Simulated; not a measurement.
# Cd2TeSe, space group P-4m2: a Berry-phase polarisation

Computed with the DFT code, driven from Python.

Input file `cd2tese.xyz`:
```text
4
Lattice="4.49985249 0.0 0.0 0.0 4.49985249 0.0 0.0 0.0 6.32643334" Properties=species:S:1:pos:R:3 pbc="T T T"
Cd    2.24992625    0.00000000    4.85670735
Cd    0.00000000    2.24992625    1.46972599
Te    0.00000000    0.00000000    3.16321667
Se    2.24992625    2.24992625    0.00000000
```

Run as a notebook:

**Cell 1**
```python
import dft as az
import numpy as np
```

**Cell 2**
```python
SETTINGS = {
    "mesh": (4, 4, 4),
    "smearing": "fixed",
}

cell = az.Crystal.from_extxyz("cd2tese.xyz")
```

**Cell 3**
```python
def solve(structure):
    return (
        structure.calculation()
        .basis(21 * az.Ha)
        .kpoints(*SETTINGS["mesh"])
        .functional(az.Functional.PBESOL)
        .pseudopotentials("paw")
        .occupations(SETTINGS["smearing"])  # no smearing
        .polarization()
        .run()
        .polarization()
    )
```

**Cell 4**
```python
vectors = np.array(cell.lattice.vectors)
shifted = cell.move(2, to=np.array(cell.sites[2].position) + 0.03 * np.linalg.inv(vectors)[0])
before, after = solve(cell), solve(shifted)
for label, p in (("as typed", before), ("shifted", after)):
    print(label, "reduced polarisation:", [round(axis.reduced, 4) for axis in p.axes], "modulo", p.modulus)
# take the change on the nearest branch, then turn it into a dipole per cell
change = np.array([b.reduced - a.reduced for a, b in zip(before.axes, after.axes)])
change -= before.modulus * np.round(change / before.modulus)
dipole = change @ vectors
print("dipole change (e A):", np.round(dipole, 4) + 0.0)
print("column of the Born charge of", cell.sites[2].symbol, "for a shift along x:", np.round(dipole / 0.03, 2) + 0.0)
```
Output:
```text
as typed reduced polarisation: [18.0, 18.0, 27.0] modulo 2
shifted reduced polarisation: [17.9864, 18.0, 29.0] modulo 2
dipole change (e A): [-0.0612  0.      0.    ]
column of the Born charge of Te for a shift along x: [-2.04  0.    0.  ]
```

This cell is a computed structure, which may not be the phase found in nature. Polarisation is defined up to a quantum, so only the change along a continuous path has meaning. It ran for 64 s on 1 thread of Arm Neoverse V2, with other jobs on the host, peak memory 0.59 GiB.
